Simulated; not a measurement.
Ag2O: what symmetry allows forces and stress to be

```
CELL_PARAMETERS angstrom
3.21547 0.00000 0.00000
-1.60773 2.78468 0.00000
0.00000 0.00000 4.98855
ATOMIC_POSITIONS crystal
Ag 0.66667 0.33333 0.28738
Ag 0.33333 0.66667 0.71262
O 0.04040 0.08080 0.00000
```

The calculation used DFT PBE, scalar-relativistic, plane waves, PAW.

Cutoff 420 eV; k points 15×15×8 on the computed 3-atom cell (Γ-centred); Gaussian smearing, width 0.10 eV; no spin polarisation.

This distorted cell has space group Cm, with 2 operations.

Problem. Without a calculation: in which directions can each atom feel a force?

Solution. A force must be left unchanged by every operation that keeps its atom in place, so it lies in the space that those operations leave fixed. Atoms that the group maps onto each other feel forces of one size.
```
atom site symmetry operations at the site equivalent to atom allowed force (Cartesian)
 Ag1              m                       2                   1  in the plane normal to (1.00, 0.00, 0.00)
 Ag2              m                       2                   2  in the plane normal to (1.00, 0.00, 0.00)
  O3              m                       2                   3  in the plane normal to (1.00, 0.00, 0.00)
```

That leaves 6 independent force components of 9, tied by 2 conditions that the forces sum to zero, so 4 remain. A relaxation in this cell that keeps the symmetry moves the atoms in these directions alone.

Problem. And the stress tensor?

Solution. It must be invariant under the point group, which leaves 4 independent components: xz, xy vanish.

Problem. Do the computed values obey this?

Solution. Yes. Forces (eV/Å):
```
Ag1  0.000  0.111  0.130
Ag2  0.000  0.370 -0.229
O3   0.000 -0.481  0.100
```

Stress (GPa, compression positive, xx yy zz yz xz xy): -0.70 0.49 0.79 -1.45 0.00 0.00. The program imposes the same operations on density, forces and stress, so this confirms the analysis and is no independent test of the calculation.

This form isn't the usual stable structure of the compound.

The PBE single point behind this (3 atoms in its input) took 1.7 min on one thread (processor not recorded). Command: `dft run input.yaml --threads 1 --pin off --max-ram 1331MiB --backend cpu --events-out ev --progress --plain --runs-dir out`. The program was a development build.
